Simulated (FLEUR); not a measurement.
# TiPd in FLEUR: convergence with lnonsphr

Input of the first run (lnonsphr 3); the others differ in this setting and in those tied to it:

Contents of inp.xml:

```xml
<?xml version="1.0" encoding="UTF-8" standalone="no"?>
<fleurInput fleurInputVersion="0.39">
   <comment>
      TiPd                                                                                                
   </comment>
   <calculationSetup>
      <cutoffs Kmax="4.56" Gmax="14.1" GmaxXC="14.1" numbands="0"/>
      <scfLoop itmax="60" minDistance="0.00001" maxIterBroyd="15" imix="Anderson" alpha="0.05" precondParam="0.0" spinf="2.0" sdNocoIR="T"/>
      <coreElectrons ctail="T" frcor="F" kcrel="0" coretail_lmax="0"/>
      <xcFunctional name="PBEs" relativisticCorrections="F"/>
      <magnetism jspins="1"/>
      <soc l_soc="F" theta="0.0" phi="0.0" spav="F"/>
      <expertModes spex="0" secvar="F"/>
      <geometryOptimization l_f="T" forcealpha="1.0" forcemix="BFGS" epsdisp="0.0005" epsforce="0.0002"/>
      <ldaU l_linMix="F" mixParam="0.05" spinf="1.0"/>
   </calculationSetup>
   <cell>
      <bzIntegration valenceElectrons="30.0" mode="hist" fermiSmearingEnergy="0.00183747">
         <kPointListSelection listName="default-1"/>
         <!-- k-points included here -->
         <xi:include xmlns:xi="http://www.w3.org/2001/XInclude" href="kpts.xml"> </xi:include>
      </bzIntegration>
      <!-- symmetry operations included here -->
      <xi:include xmlns:xi="http://www.w3.org/2001/XInclude" href="sym.xml"> </xi:include>
      <bulkLattice scale="1.0">
         <bravaisMatrix>
            <row-1>    6.0093290762280001     0.0000000000000000     0.0000000000000000</row-1>
            <row-2>    0.0000000000000000     6.0093290762280001     0.0000000000000000</row-2>
            <row-3>    0.0000000000000000     0.0000000000000000     6.0093290762280001</row-3>
         </bravaisMatrix>
      </bulkLattice>
   </cell>
   <atomSpecies>
      <species name="Palladium (Pd)" element="Pd" atomicNumber="46">
         <mtSphere radius="2.53" gridPoints="847" logIncrement="0.015"/>
         <atomicCutoffs lmax="10" lnonsphr="3"/>
         <electronConfig flipSpins="F">
            <coreConfig>(1s1/2) (2s1/2) (2p1/2) (2p3/2) (3s1/2) (3p1/2) (3p3/2) (3d3/2) (3d5/2)</coreConfig>
            <valenceConfig>(4s1/2) (4p1/2) (4p3/2) (5s1/2) (4d3/2) (4d5/2)</valenceConfig>
            <stateOccupation state="(5s1/2)" spinUp="0.500000" spinDown="0.500000"/>
            <stateOccupation state="(4d3/2)" spinUp="1.800000" spinDown="1.800000"/>
            <stateOccupation state="(4d5/2)" spinUp="2.700000" spinDown="2.700000"/>
         </electronConfig>
         <energyParameters s="5" p="5" d="4" f="4"/>
         <lo type="SCLO" l="0" n="4" eDeriv="0"/>
         <lo type="SCLO" l="1" n="4" eDeriv="0"/>
         <lo type="SCLO" l="1" n="4" eDeriv="1"/>
         <lo type="SCLO" l="2" n="4" eDeriv="2"/>
         <lo type="SCLO" l="3" n="4" eDeriv="2"/>
      </species>
      <species name="Titanium (Ti)" element="Ti" atomicNumber="22">
         <mtSphere radius="2.15" gridPoints="717" logIncrement="0.017"/>
         <atomicCutoffs lmax="9" lnonsphr="3"/>
         <electronConfig flipSpins="F">
            <coreConfig>(1s1/2) (2s1/2) (2p1/2) (2p3/2)</coreConfig>
            <valenceConfig>(3s1/2) (3p1/2) (3p3/2) (4s1/2) (3d3/2) (3d5/2)</valenceConfig>
            <stateOccupation state="(3d3/2)" spinUp="0.400000" spinDown="0.400000"/>
            <stateOccupation state="(3d5/2)" spinUp="0.600000" spinDown="0.600000"/>
         </electronConfig>
         <energyParameters s="4" p="4" d="3" f="4"/>
         <lo type="SCLO" l="0" n="3" eDeriv="0"/>
         <lo type="SCLO" l="1" n="3" eDeriv="0"/>
         <lo type="SCLO" l="1" n="3" eDeriv="1"/>
         <lo type="SCLO" l="2" n="3" eDeriv="2"/>
         <lo type="SCLO" l="3" n="4" eDeriv="2"/>
      </species>
   </atomSpecies>
   <atomGroups>
      <atomGroup species="Palladium (Pd)">
         <relPos label="                   1">-.0124700000 .0034690000 .0022850000</relPos>
         <force calculate="T" relaxXYZ="TTT"/>
      </atomGroup>
      <atomGroup species="Titanium (Ti)">
         <relPos label="                   2">-.4887230000 .4998440000 -.4990810000</relPos>
         <force calculate="T" relaxXYZ="TTT"/>
      </atomGroup>
   </atomGroups>
   <output dos="F" band="F" slice="F">
      <checks vchk="F" cdinf="F"/>
      <bandDOS minEnergy="-.5*Htr" maxEnergy="0.5*Htr" sigma="0.015" storeEVData="T"/>
      <vacuumDOS vacdos="F" integ="F" star="F" nstars="0" locx1="0.0" locy1="0.0" locx2="0.0" locy2="0.0" nstm="0" tworkf="0.0"/>
      <unfoldingBand unfoldBand="F" supercellX="1" supercellY="1" supercellZ="1"/>
      <plotting iplot="0" polar="F">
         <plot TwoD="T" vec1="  1.0  0.0  0.0" vec2="  0.0  1.0  0.0" vec3="  0.0  0.0  1.0" zero="  0.0  0.0  0.0" file="plot"/>
      </plotting>
      <chargeDensitySlicing numkpt="0" minEigenval="0.0" maxEigenval="0.0" nnne="0" pallst="F"/>
      <specialOutput eonly="F"/>
      <moessbauerParams electricFieldGradient="T" isomerShift="T" coreHyperfine="T" valenceHyperfine="T"/>
      <magneticCircularDichroism mcd="F" energyLo="-10.0" energyUp="0.0"/>
   </output>
  <!-- We include the file relax.xml here to enable relaxations (see documentation) -->
  <xi:include xmlns:xi="http://www.w3.org/2001/XInclude" href="relax.xml"> <xi:fallback/> </xi:include>
</fleurInput>
```

crystal.txt

```
TiPd
&input cartesian=F /
3.1800000000  0.0000000000  0.0000000000
0.0000000000  3.1800000000  0.0000000000
0.0000000000  0.0000000000  3.1800000000
1.8897261246
1.0 1.0 1.0

2
46 -0.0124700000  0.0034690000  0.0022850000
22 0.5112770000  0.4998440000  0.5009190000

&kpt div1=4 div2=4 div3=4 gamma=T /
```

Potentials or basis: all-electron, FLAPW.

Command:

```console
$ inpgen -f crystal.txt -profile fastHighL
$ # inp.xml edited to the form shown
$ fleur_MPI
```

The cell isn't the ideal one: atoms moved at random.

Hardware: 1 thread of Arm Neoverse V1, with other jobs on the host.

| lnonsphr | energy less the tightest run, at zero smearing (meV/atom) | largest force (eV/Å) | SCF cycles | CPU time (s) | peak memory (GiB) |
| --- | --- | --- | --- | --- | --- |
| 2 | refused | - | - | - | - |
| 3 | 16.26 | 0.177 | 21 | 210 | 0.19 |
| 4 | 7.56 | 0.167 | 21 | 210 | 0.19 |
| 5 | 4.43 | 0.157 | 21 | 210 | 0.19 |
| 6 | 0.99 | 0.154 | 21 | 210 | 0.19 |
| 8 | 0.00 | 0.152 | 21 | 220 | 0.19 |

Against the tightest run, the energy stays within 1 meV/atom from 6 on; the largest force stays within 0.005 eV/Å from 6 on. The tightest run that finished is the yardstick and may itself not be fully converged.

Caveat, for the tightest run too: the k mesh is coarse (spacing up to 0.49 Å⁻¹), so the values aren't converged.
